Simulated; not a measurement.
# From PBE to HSE06 in 7 crystals (computed)

Plane waves and PAW to 420 eV, scalar-relativistic (no spin–orbit coupling). Both gaps are read on the same mesh at the same geometry.

| compound | space group | volume (Å³/atom) | k-mesh |
| --- | --- | --- | --- |
| Be2C | Fm-3m | 6.77 | 6×6×6 |
| CeO2 | Fm-3m | 13.19 | 4×4×4 |
| KF | Fm-3m | 19.11 | 4×4×4 |
| NaScSe2 | R-3m | 22.95 | 4×4×4 |
| RbLuS2 | R-3m | 26.25 | 4×4×4 |
| RbScS2 | R-3m | 23.98 | 4×4×4 |
| SrC2 | I4/mmm | 19.09 | 4×4×4 |

PBE gaps: Be2C 1.17 eV, CeO2 1.99 eV, KF 6.17 eV, NaScSe2 1.24 eV, RbLuS2 2.29 eV, RbScS2 1.73 eV, SrC2 1.69 eV.

**Question.** Order them by the HSE06 gap, smallest first.
A. SrC2
B. Be2C
C. KF
D. RbScS2
E. RbLuS2
F. CeO2
G. NaScSe2

**Answer.** B (1.91 eV), G (2.19 eV), D (2.77 eV), A (2.95 eV), E (3.29 eV), F (3.59 eV), C (8.17 eV).

**Question.** By how much does each gap open?

**Answer.** 
```
compound  PBE gap (eV)  HSE06 gap (eV)  opening (eV)  measured (eV)
    Be2C          1.17            1.91         +0.74              –
    CeO2          1.99            3.59         +1.60           3.25
      KF          6.17            8.17         +2.00          10.70
 NaScSe2          1.24            2.19         +0.95              –
  RbLuS2          2.29            3.29         +1.00              –
  RbScS2          1.73            2.77         +1.05              –
    SrC2          1.69            2.95         +1.26              –
```

The gap opens by 0.7 to 2.0 eV: a shift that differs too much between compounds to be replaced by one constant. Measured values: CeO2, 3.25 eV, optical; “Strengths of covalent bonds in LnO2 determined from O K-edge XANES spectra using a Hubbard model”, 2023, pmc:10646950; KF, 10.7 eV, a printed reference work (monograph). Against them HSE06 is off by +0.34 eV (CeO2), -2.53 eV (KF). The gaps are read on the meshes given, which may miss a band edge. Crystals without a gap in PBE, and runs in doubt, are left out.

Caveats: the cell was built on a prototype listed for this compound, which may not be its ambient form (NaScSe2, RbLuS2, RbScS2).

Wall-clock times with 2 to 4 atoms in the input: PBE single point (7 runs), 0.28 to 1.6 s each; HSE06 single point (7 runs), 2.9 to 27 s each. They ran on 4 threads of various Arm Neoverse and Intel Xeon processors. Launch command of the longest: `dft run input.yaml --threads 4 --pin off --max-ram 8192MiB --backend cpu --events-out ev --progress --plain --runs-dir out`. Each time covers all that its run computed. The hosts were shared, so the times are rough. The program was a development build.
